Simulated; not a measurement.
# Zr: energy less free atoms and pressure against volume scale

All results are calculated. Periodic Kohn-Sham DFT of a crystal at fixed atoms, scaled to volume_scale times the given cell; pressure positive in compression, energy less spherical unpolarised free atoms, largest_vzz the field gradient of largest size among the nuclei.

The cell before it is scaled or strained (space group Im-3m, No. 229):
```
cell vectors (Å)
  -1.8100     1.8100     1.8100
   1.8100    -1.8100     1.8100
   1.8100     1.8100    -1.8100
atoms (fractions of the cell vectors)
Zr  0.00000  0.00000  0.00000
```

Settings of every row: method all-electron LAPW; functional PBE; relativity scalar; k mesh 16x16x16; filling fermi-dirac; smearing width 0.03 eV; basis error target 0.5 meV/atom; nucleus gaussian.

Atom start moment: 0 on all atoms.

| row | volume scale | V (Å³/atom) | energy less free atoms (eV/atom) | pressure (GPa) |
| --- | --- | --- | --- | --- |
| 1 | 0.95 | 22.533 | -7.2176 | 1.193 |
| 2 | 0.975 | 23.126 | -7.2177 | -1.085 |
| 3 | 1 | 23.719 | ? | ? |
| 4 | 1.025 | 24.312 | -7.1948 | -4.967 |
| 5 | 1.05 | 24.905 | -7.1733 | -6.63 |

Question: what energy less free atoms and pressure should row 3 give?

Worked fit of energy less free atoms. Take u = (V_r/V)^(2/3) − 1 with V_r = 23.719 Å³ an atom, which is twice the finite (Eulerian) strain; such expansions in the strain, on which the Birch-Murnaghan equation of state is built, carry the rest volume and the bulk modulus. The shown rows have u = 0.03479, 0.01702, -0.01633, -0.032. Least squares give energy less free atoms = −7.20983 − 0.7005 × u + 13.742 × u² eV/atom; a straight line predicts inner rows, each left out in turn, worse (root mean square 0.0089 against 0.00018 eV/atom). The rows lie off it by 0.0000, 0.0001, -0.0001, 0.0000. Its lowest point lies at u = 0.0255, or V = 22.84 Å³ an atom, and the curvature there gives the bulk modulus at fixed shape and fractions, B = (4/9)(1 + u)² E″(u)/V = 90.1 GPa. The withheld row has u = 0, so the fit gives −7.20983 − 0.7005 × (0) + 13.742 × (0)² = -7.2098 eV/atom.

The calculation gave -7.2098 eV/atom. The fit meets it to the printed digit.

Worked fit of pressure. Take u = (V_r/V)^(2/3) − 1 with V_r = 23.719 Å³ an atom, which is twice the finite (Eulerian) strain; such expansions in the strain, on which the Birch-Murnaghan equation of state is built, carry the rest volume and the bulk modulus. The shown rows have u = 0.03479, 0.01702, -0.01633, -0.032. Least squares give pressure = −3.1278 + 116.459 × u + 221.11 × u² GPa; a straight line predicts inner rows, each left out in turn, worse (root mean square 0.14 against 0.0088 GPa). The rows lie off it by 0.002, -0.003, 0.004, -0.002. The pressure vanishes at u = 0.0256, or V = 22.84 Å³ an atom, and there the bulk modulus at fixed shape and fractions is B = −V dP/dV = (2/3)(1 + u) dP/du = 87.4 GPa. The withheld row has u = 0, so the fit gives −3.1278 + 116.459 × (0) + 221.11 × (0)² = -3.128 GPa.

The calculation gave -3.126 GPa. The fit lies 0.002 GPa (0.026 % of the column's range) below it; its largest miss of a shown row is 0.004 GPa.

Time and hardware: 5 timed runs behind this took 11 to 14 s of wall time each (median 11 s), on one thread (processor not recorded). The program was a development build.
